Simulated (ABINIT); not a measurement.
Runs of ABINIT 10.8.3 (patched build) on MoS2. The structure is trigonal, space group P-3m1 (No. 164). Conventional cell: a = 3.227 Å, b = 3.227 Å, c = 6.312 Å, α = 90.00°, β = 90.00°, γ = 120.00°. Mo (site symmetry -3m) is surrounded by 6 S at 2.42 Å. Around S (site symmetry 3m) lie 3 Mo at 2.42 Å. Measurements of this composition are mostly on another form, of space group No. 194.

```csv
task,level,potentials or basis,cell,k mesh,cutoff (eV),fine-grid cutoff,cell freedom (optcell),optimiser (ionmov),cutoff smearing ecutsm (Ha),force stop (Ha/bohr),mesh quality,gap on the mesh (eV),pressure (GPa),largest force (eV/Å)
single point,PBEsol,PseudoDojo NC SR PBEsol v0.4.1 standard,as given,7 × 7 × 3,980,-,-,-,-,-,not flagged,none,-3.3,(a)
positron lifetime,PBEsol,JTH PAW PBE v2.0,as given,6 × 6 × 3,408,816.342 eV,-,-,-,-,coarse,none,-,0.02
relaxation of cell and atoms,LDA,PseudoDojo NC SR LDA v0.4.1 standard,relaxed,7 × 7 × 3,1088,-,2,2,0.5,2e-05,not flagged,none,0.0,-
single point,LDA,PseudoDojo NC SR LDA v0.4.1 standard,cell relaxed,7 × 7 × 3,1088,-,-,-,-,-,coarse,none,0.0,-
```

Alike in all rows: no spin polarisation; smearing fermi-dirac 0.05 eV.

Estimate the missing entries.

(a) 0.01.

Caveats: some runs use coarse meshes; this functional lacks dispersion, which binds the layers, so the pressure and a relaxed spacing across them are unreliable (some runs); the PAW basis is incomplete for the positron (some runs); the PAW data sets were made with another functional, which shifts forces and pressure a little (some runs).

A k mesh can miss the band edges, and the runs leave out spin-orbit coupling on Mo.

A gap of «none» marks a metal or a gap under the smearing width.

Run times: 4 timed runs behind this (inputs of 3 atoms) took 16 s to 20 min of wall time each, on one thread of Arm Neoverse V1 or Arm Neoverse V2. Among them: PBEsol single point, 46 s; LDA single point, 55 s; LDA cell relaxation, 20 min. Launch command: `abinit run.abi > log 2>&1`. This isn't a like-for-like benchmark. The hosts were shared, so the times are rough.
